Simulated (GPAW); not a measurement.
Write an ASE script for GPAW 26.7.0 that does the following.

```yaml
Task: relaxation of cell and atoms
Functional: PBEsol
Potentials_or_basis: PAW data sets generated in the run's folder for this functional
Cutoff: 600 eV
Basis: pw
k_mesh: 12 × 12 × 12
Occupations: fermi-dirac, width 0.05 eV
Spin: no spin polarisation
Maxiter: 150
Optimizer: BFGS
Fmax: 0.02 eV/Å
Max_steps: 60
Convergence: density=1e-05 forces=0.0001
```

The system is Rh.

```
CELL_PARAMETERS angstrom
0.00000 1.89785 1.89785
1.89785 0.00000 1.89785
1.89785 1.89785 0.00000
ATOMIC_POSITIONS crystal
Rh 0.00000 0.00000 0.00000
```

One way to write it, as run:

run.py

```python
from ase import Atoms
from ase.filters import FrechetCellFilter
from ase.io import write
from ase.optimize import BFGS
from gpaw import GPAW, PW, setup_paths

setup_paths.insert(0, '.')

atoms = Atoms(['Rh'],
              cell=[[0.0, 1.89785, 1.89785],
                    [1.89785, 0.0, 1.89785],
                    [1.89785, 1.89785, 0.0]],
              scaled_positions=[[0.0, 0.0, 0.0]],
              pbc=True)

calc = GPAW(mode=PW(600),
            xc='PBEsol',
            kpts={'size': (12, 12, 12), 'gamma': True},
            occupations={'name': 'fermi-dirac', 'width': 0.05},
            nbands=16,
            convergence={'density': 1e-05, 'forces': 0.0001},
            maxiter=150,
            txt='gpaw.txt')
atoms.calc = calc
opt = BFGS(FrechetCellFilter(atoms), trajectory='relax.traj', logfile='-')
done = opt.run(fmax=0.02, steps=60)
calc.write('gs.gpw')
write('result.traj', atoms)
print('Converged:', done)
print('Cell:', atoms.cell.cellpar().round(4))
print('Volume:', round(atoms.get_volume(), 4))
print(atoms.get_scaled_positions().round(5))
```

Potentials or basis: PAW data sets generated in the run's folder for this functional, pw.

Run with:

```console
$ gpaw-setup -f PBEsol Rh
$ OMP_NUM_THREADS=1 python run.py
```

Results of the run:

| Item | Value |
| --- | --- |
| Relaxed volume | 13.60 Å³/atom |
| Relaxed cell | a = 2.679 Å, b = 2.679 Å, c = 2.679 Å, α = 60.00°, β = 60.00°, γ = 60.00° |
| Space group after relaxing (to 0.05 Å) | Fm-3m (No. 225) |
| Energy gained by relaxing | 0.3 meV/atom |
| Ionic steps | 2 |
| Pressure after relaxing | 0.1 GPa |
| Band gap on the k mesh | none (metal or under the smearing width) |

Caveat: the real-space grid changes only in steps as the cell moves.

It took 22 s on 1 thread of Arm Neoverse V1, on a shared host, peak memory 0.14 GiB.
